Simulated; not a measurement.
# LiTaO3 at a changed volume — field gradients at the nuclei

The cell is a COD entry, relaxed with PBE at fixed cell and then changed (volume scaled by 0.94, ions relaxed).

```cif
data_LiTaO3
_symmetry_space_group_name_H-M 'R3c:H'
_symmetry_Int_Tables_number 161
_cell_length_a 5.0481
_cell_length_b 5.0481
_cell_length_c 13.4993
_cell_angle_alpha 90.000
_cell_angle_beta 90.000
_cell_angle_gamma 120.000
loop_
_atom_site_label
_atom_site_type_symbol
_atom_site_symmetry_multiplicity
_atom_site_Wyckoff_symbol
_atom_site_fract_x
_atom_site_fract_y
_atom_site_fract_z
Li Li 6 a 0.0000 0.0000 0.7102
Ta Ta 6 a 0.0000 0.0000 0.9948
O O 18 b 0.6805 0.7019 0.5931
```

One atom of each set is listed; the run and its k-mesh use a cell of 10 atoms with edges of 5.36, 5.36, 5.36 Å.

Level of theory: DFT, PBE, plane waves and PAW, scalar-relativistic, 420 eV cutoff, Γ-centred 7×7×7 k-points, Fermi–Dirac smearing 0.02 eV.

Conventions: |V_zz| ≥ |V_yy| ≥ |V_xx|, η = (V_xx − V_yy)/V_zz, C_Q = eQV_zz/h.

6Li: I = 1, Q = -0.8080 mb; Ta-181: I = 7/2, Q = 3170 mb; ¹⁷O: I = 5/2, Q = -25.58 mb. Q values from Pyykkö, Mol. Phys. 116, 1328 (2018).

Problem. Give the quadrupolar parameters of the distinct sites.

Solution. 

| site | atoms | first shell | V_zz (10²¹ V/m²) | η | C_Q (MHz) |
| --- | --- | --- | --- | --- | --- |
| Li | 2 | 6 O at 1.95–2.22 Å | 0.091 | 0.00 | -0.002 |
| Ta | 2 | 6 O at 1.91–2.05 Å | 7.70 | 0.00 | 590 |
| O | 6 | 2 Ta at 1.91–2.05 Å, 2 Li at 1.95–2.22 Å; also 1 Li at 3.29 Å | 1.92 | 0.79 | -1.19 |

An axis of threefold or higher order runs through Li and Ta, so V_zz lies along it and η is zero.

Without spin–orbit coupling the gradients at and beside Ta can be off by some per cent, at some sites by more. With these PAW files V_zz is typically within 2 to 3 % of all-electron values, but misses above 10 % occur on Li, Ta. At this changed cell the PBE pressure is 13 GPa.

The relaxation (4 steps) took 9 s of wall time (31 s of CPU time) and 0.59 GiB at its peak, on 4 threads of Intel Xeon 6975P-C (Granite Rapids) (x86_64; 16 cores open to the job, memory cap 8.0 GiB, no GPU), a shared host with a load of 0.5 a core.
